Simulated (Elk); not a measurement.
## Deep levels in Ho

```
Ho
1.0
     3.57730    0.00000    0.00000
    -1.78865    3.09803    0.00000
     0.00000    0.00000    5.61580
Ho
2
Direct
  0.33333 0.66667 0.25000
  0.66667 0.33333 0.75000
```

Atoms are numbered in the order listed.

Conventional cell: a = 3.577 Å, b = 3.577 Å, c = 5.616 Å, α = 90.00°, β = 90.00°, γ = 120.00°. Around Ho (atom 1) lie 12 Ho at 3.49 to 3.58 Å.

The geometry is COD entry 9010994, unchecked; take it as a test cell.

Where the f shell is localised, expect the real compound to differ from this run without U.

Runs of this kind can end on a higher state of the open shell or of the magnetic order, so this needn't be the ground state of the method.

These are results of DFT, PBE, all-electron APW+lo, Dirac cores, scalar-relativistic bands (Elk 11.2.3 with local patches), not measurements.

Sampling and basis: a Γ-centred 11×11×6 k mesh, Fermi–Dirac smearing of 0.0816 eV, R·Kmax = 8 on the mean sphere radius, lmax = 10, spin-polarised from start moments Ho1 up, Ho2 up, ending with a cell moment of 7.40 μB; no run of a second program bears this one out, and levels, gaps and moments can depend on Elk's basis and start.

Levels are Kohn–Sham eigenvalues in eV below the Fermi level. Cores are solved by the Dirac equation on point nuclei, without Breit or QED terms; the bands are scalar-relativistic. These are initial-state values: measured binding energies are usually larger (except deep s levels of the heaviest atoms), while splittings and shifts carry over better.

Ho1 (sphere radius 2.80 bohr, 65.24 e inside): 1s 55435.8, 2s 9266.2, 2p1/2 8818.5, 2p3/2 7961.5, 3s 2068.8, 3p1/2 1873.14, 3p3/2 1694.14, 3d3/2 1358.96, 3d5/2 1319.85, 4s 407.60, 4p1/2 329.89, 4p3/2 289.68, 4d3/2 161.81, 4d5/2 154.50

Problem. What are the spin–orbit splittings of the core shells of Ho1?

Solution. 2p 857.0 eV, 3p 179.0 eV, 3d 39.1 eV, 4p 40.2 eV, 4d 7.3 eV.

Cost: the Elk run behind this (2 atoms in its input) took 7.2 min of wall time on one thread of Arm Neoverse V1. Command: `OMP_NUM_THREADS=1 elk`. The host was shared with other jobs, which can slow a run.
